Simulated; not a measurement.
Crystal: HfTe2.

```xyz
3
Lattice="3.9924 0.0000 0.0000 -1.9962 3.4575 0.0000 0.0000 0.0000 7.0324" Properties=species:S:1:pos:R:3 pbc="T T T"
Hf    0.0000    0.0000    0.0000
Te    1.9962    1.1525    5.2933
Te    0.0000    2.3050    1.7391
```

The cell is a database's computed one.

| Quantity | Value |
| --- | --- |
| Program | unnamed code |
| Task | relaxation of cell and atoms |
| Functional | RPBE |
| Potentials or basis | built-in PAW |
| Cutoff | 420 eV (not typed: the program's choice for these potentials) |
| k mesh | 8 × 8 × 4 |
| Occupations | fermi-dirac, width 0.05 eV |
| Spin | no spin polarisation |

At the start: volume 32.36 Å³/atom.

Question: Where does the relaxation end?

Answer: It ends after 14 steps and the volume is 41.61 Å³/atom (+28.6 %); space group P-3m1 (No. 164, to 0.05 Å).

The path:
| step | energy change (eV) | largest force (eV/Å) | volume (Å³) |
| --- | --- | --- | --- |
| 1 | 0.0000 | 0.3209 | 97.07 |
| 2 | -0.0227 | 0.4628 | 104.13 |
| 3 | -0.0584 | 0.0059 | 108.06 |
| 4 | -0.0728 | 0.0005 | 108.90 |
| 5 | -0.0819 | 0.0674 | 112.80 |
| 6 | -0.0826 | 0.0011 | 113.53 |
| 7 | -0.0826 | 0.0035 | 113.98 |
| 8 | -0.0910 | 0.0025 | 113.98 |
| 9 | -0.0957 | 0.0025 | 116.98 |
| 10 | -0.0994 | 0.0373 | 121.59 |
| 11 | -0.0999 | 0.0051 | 122.58 |
| 12 | -0.0999 | 0.0125 | 125.24 |
| 13 | -0.1000 | 0.0012 | 124.84 |
| 14 | -0.1019 | 0.0012 | 124.84 |

Final structure:
```
Hf Te
1.0
     4.03012    0.00000    0.00000
    -2.01506    3.49019    0.00000
     0.00000    0.00000    8.87572
Hf Te
1 2
Direct
  0.00000 0.00000 0.00000
  0.66667 0.33333 0.80050
  0.33333 0.66667 0.19950
```

Caveat: the volume moved by over 15 %; the plane-wave basis is chosen anew once the cell has moved, so the energies of steps on either side of that aren't comparable; this functional lacks dispersion, which binds the layers, so the pressure and a relaxed spacing across them are unreliable, and here the layers came unbound; the PAW data sets come from PBE, with cores solved anew for the run's functional, which leaves a small shift of forces and pressure.

Time and hardware: the RPBE cell relaxation behind this (3 atoms in its input) took 93 s (wall time) on 2 threads of Intel Xeon at 2.5 GHz (Skylake/Cascade Lake), with a peak memory of 0.52 GiB. Command: `dft run input.yaml --threads 2 --pin off --max-ram 5632MiB --backend cpu --events-out ev --progress --plain --runs-dir out`. The host was shared with other jobs. The program was a development build.
